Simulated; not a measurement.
The system is ThSb2.

```
CELL_PARAMETERS angstrom
4.35300 0.00000 0.00000
0.00000 4.35300 0.00000
0.00000 0.00000 9.17200
ATOMIC_POSITIONS crystal
Th 0.50000 0.00000 0.72500
Th 0.00000 0.50000 0.27500
Sb 0.50000 0.00000 0.36300
Sb 0.00000 0.50000 0.63700
Sb 0.50000 0.50000 0.00000
Sb 0.00000 0.00000 0.00000
```

```yaml
Program: an electronic-structure code
Task: relaxation of cell and atoms
Functional: r2SCAN
Dispersion: D3(BJ)
Potentials_or_basis: NC with PseudoDojo standard (PBE files)
Cutoff: 1088 eV
Density_cutoff: 4354 eV
k_mesh: 6 × 6 × 3
Occupations: cold, width 0.05 eV
Spin: no spin polarisation
```

At the start: volume 28.97 Å³/atom.

Q: How do energy, volume and symmetry change on relaxing?

A: It ends after 7 steps and the volume is 29.31 Å³/atom (+1.2 %); space group P4/nmm (No. 129, to 0.05 Å).

Step by step:
```
step  energy change (eV)  largest force (eV/Å)  volume (Å³)
   1              0.0000                0.2628       173.80
   2             -0.0259                0.0732       175.75
   3             -0.0277                0.0290       175.79
   4             -0.0286                0.0231       175.84
   5             -0.0293                0.0088       175.93
   6             -0.0293                0.0054       175.86
   7             -0.0307                0.0054       175.86
```

Final structure:
```yaml
crystal:
  lattice:
    - [4.35662, 0.00000, 0.00000]
    - [0.00000, 4.35662, 0.00000]
    - [0.00000, 0.00000, 9.26556]
  atoms:
    - { symbol: Th, position: [0.50000, 0.00000, 0.71973] }
    - { symbol: Th, position: [0.00000, 0.50000, 0.28027] }
    - { symbol: Sb, position: [0.50000, 0.00000, 0.36950] }
    - { symbol: Sb, position: [0.00000, 0.50000, 0.63050] }
    - { symbol: Sb, position: [0.50000, 0.50000, 0.00000] }
    - { symbol: Sb, position: [0.00000, 0.00000, 0.00000] }
```

Caveat: the meta-GGA runs on potentials made for a GGA; the magnetic or orbital state may not be the lowest; the plane-wave basis is chosen anew once the cell has moved, so the energies of steps on either side of that aren't comparable; the potentials were made for another functional, which shifts forces and pressure; the dispersion damping was fitted for another functional or another form of the correction.

The r2SCAN+D3(BJ) cell relaxation behind this (6 atoms in its input) took 6.2 min (wall time) on 2 threads of Arm Neoverse V1, with a peak memory of 1.7 GiB. Command: `dft run input.yaml --threads 2 --pin off --max-ram 5120MiB --backend cpu --events-out ev --progress --plain --runs-dir out`. The host was shared, so the time is rough. The program was a development build.
